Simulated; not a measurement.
**Cd under changes of volume**

One of the cells (21.585 Å³/atom); the others are scaled copies at fixed shape and fractional positions:

```xyz
2
Lattice="2.9789 0.0000 0.0000 -1.4894 2.5798 0.0000 0.0000 0.0000 5.6177" Properties=species:S:1:pos:R:3 pbc="T T T"
Cd    1.4894    0.8599    4.2132
Cd    0.0000    1.7199    1.4044
```

- Program: an electronic-structure code
- Functional: r2SCAN
- Potentials or basis: all-electron LAPW, scalar-relativistic
- Cutoff: 224 eV (chosen from the basis error)
- Basis error allowed: 0.001 eV/atom
- k mesh: 10 × 10 × 5
- Occupations: fermi-dirac, width 0.05 eV
- Spin: no spin polarisation

```csv
volume (Å³/atom),energy over the lowest point (meV/atom),pressure (GPa)
20.290,?,?
20.722,10.19,3.3
21.154,3.23,1.8
21.585,0.00,0.5
22.017,0.06,-0.6
22.449,3.00,-1.6
22.880,8.48,-2.5
```

Task: What does the run at 20.290 Å³/atom give?

Result: Energy over the lowest point 21.40 meV/atom; pressure 5.0 GPa.

Worked out: A Birch-Murnaghan fit of order 3 (a polynomial in V^(-2/3)) to the other rows has its minimum at 21.79 Å³/atom with B0 = V·E''(V) = 58 GPa and B' = 5.4 at fixed shape and positions, which overstates the stiffness. It gives 21.39 meV/atom at 20.290 Å³/atom, against the run's 21.40, and -dE/dV = 5.0 GPa, against 5.0.

Energies are extrapolated to zero smearing.

Cost: 7 timed runs behind this (r2SCAN single point; inputs of 2 atoms) took 9.1 to 11 s of wall time each (median 9.8 s), on one thread of Arm Neoverse V2. Launch command: `dft run input.yaml --threads 1 --pin off --max-ram 3072MiB --backend cpu --events-out ev --progress --plain --runs-dir out`. The hosts were shared, and the program was a development build.
